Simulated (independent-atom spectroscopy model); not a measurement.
Simulated for a thin foil from relativistic binary-encounter-Bethe cross sections with tabulated yields, Coster-Kronig feeding and branching; no absorption or detector response. Only a fixed set of main lines is modelled (Kα, Kβ; from Sc Lℓ, Lη, Lα, Lβ1-4,6,15, Lγ1-3; from Gd Mα and Mβ, which are rough), and Siegbahn partners within 80 eV are merged at their weighted mean. Lines under 0.5 % are left out. Conditions: 80 keV beam, spectrum up to 20 keV.

**Question.** Every element of the compound shows at least one peak. Which elements are present, and in what ratio?

| energy (keV) | relative intensity |
| --- | --- |
| 0.500 | 5.5 |
| 0.510 | 1.6 |
| 0.525 | 100.0 |
| 0.572 | 34.3 |
| 0.581 | 10.8 |
| 0.652 | 2.4 |
| 1.582 | 2.6 |
| 1.649 | 0.95 |
| 1.806 | 64.2 |
| 1.872 | 27.5 |
| 1.943 | 3.8 |
| 5.412 | 57.6 |
| 5.947 | 7.4 |
| 14.142 | 27.5 |
| 15.832 | 4.3 |
| 16.085 | 0.56 |

In this model the signal per atom, relative to the largest, is 0.898 for the peak at 5.412, 0.519 for the peak at 0.525, 1.00 for the peak at 1.806.

**Answer.** SrCrO₃. Assignments: 0.500 Cr Lℓ, 0.510 Cr Lη, 0.525 O Kα1,2, 0.572 Cr Lα1,2, 0.581 Cr Lβ1, 0.652 Cr Lβ3,4, 1.582 Sr Lℓ, 1.649 Sr Lη, 1.806 Sr Lα1,2, 1.872 Sr Lβ1, 1.943 Sr Lβ3,4, 5.412 Cr Kα1,2, 5.947 Cr Kβ1,3, 14.142 Sr Kα1,2, 15.832 Sr Kβ1,3, 16.085 Sr Kβ2. Intensity over signal per atom gives Cr 57.6/0.898 ≈ 64, O 100.0/0.519 ≈ 190, Sr 64.2/1.00 ≈ 64, in the ratio 1 : 3 : 1.
